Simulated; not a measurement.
**How close does DFT come to the measured hyperfine parameters of KAlH4?**

**The experiment to reproduce.**

“On the Use of Solomon Echoes in 27Al NMR Studies of Complex Aluminium Hydrides”, 2023, pmc:10784626 reports or quotes, for a powder: |C_Q| of 27Al 1.30 ± 0.02 MHz; η at Al 0.64 ± 0.02; |C_Q| of ³⁹K 0.562 MHz; η at K 0.74. On the |C_Q| of 27Al: sign not determined. On the |C_Q| of ³⁹K: literature value quoted for comparison; sign omitted. On the η at K: literature value quoted for comparison.

Cell of run 1: a COD entry (perhaps calculated rather than measured), taken as it stands.

Space group Pnma (No. 62); a = 8.8230, b = 5.8590, c = 7.3870 Å.

| site | Wyckoff | site symmetry | x | y | z |
| --- | --- | --- | --- | --- | --- |
| K | 4c | .m. | 0.3280 | 0.7500 | 0.6650 |
| Al | 4c | .m. | 0.0710 | 0.2500 | 0.6770 |
| H9 | 4c | .m. | 0.7170 | 0.2500 | 0.9560 |
| H13 | 8d | 1 | 0.5600 | 0.4740 | 0.6930 |
| H21 | 4c | .m. | 0.0870 | 0.7500 | 0.4360 |

One atom of each set is listed.

All runs are DFT with the program (plane waves and PAW, scalar-relativistic unless spin–orbit coupling is named, Γ-centred meshes, Fermi–Dirac smearing) in this cell.

Run 1: PBE, atoms as given; 420 eV, 3×5×4 k-points, smearing 0.02 eV.
Run 2: PBE, atoms relaxed; 420 eV, 3×5×4 k-points, smearing 0.02 eV.
Run 3: r2SCAN, at the relaxed atoms; 500 eV, 3×5×4 k-points, smearing 0.02 eV.

Relaxed positions (PBE, cell held):

K (0.3232, 0.7500, 0.6630)
Al (0.0673, 0.2500, 0.6788)
H9 (0.7102, 0.2500, 0.9615)
H13 (0.5796, 0.4757, 0.6907)
H21 (0.0952, 0.7500, 0.4256)

27Al: I = 5/2, Q = 146.6 mb; ³⁹K: I = 3/2, Q = 60.30 mb (Pyykkö 2018). C_Q = eQV_zz/h.

**Question.** How well do the runs reproduce the measured values?

**Answer.** 

```
     quantity  unit  measured  run 1  run 2  run 3
|C_Q| of 27Al   MHz       1.3   2.82   1.69   1.62
      η at Al     –      0.64   0.11   0.62   0.61
 |C_Q| of ³⁹K   MHz     0.562   1.11  0.737  0.837
       η at K     –      0.74   0.15   0.85   0.88
```

For the |C_Q| of 27Al, the closest is run 3 (+24 %), the farthest run 1 (+117 %). For the η at Al, the closest is run 2 (-0.02), the farthest run 1 (-0.53). For the |C_Q| of ³⁹K, the closest is run 2 (+31 %), the farthest run 1 (+97 %). For the η at K, the closest is run 2 (+0.11), the farthest run 1 (-0.59). Runs 1 and 2 differ in the positions of the atoms alone.

The runs hold the atoms at rest, while the measurements include thermal motion.

With these PAW files V_zz is typically within 2 to 3 % of all-electron values, but misses above 10 % occur on Al. In run 1 the atoms aren't at the calculated equilibrium (largest force 0.50 eV/Å).

Cost: 3 timed runs behind this (inputs of 24 atoms) took 32 to 86 s of wall time each, on one thread of Arm Neoverse V1. Launch command: `dft run input.yaml --threads 1 --pin off --max-ram 2560MiB --backend cpu --events-out ev --progress --plain --runs-dir out`. The hosts were shared with other jobs. The program was a development build.
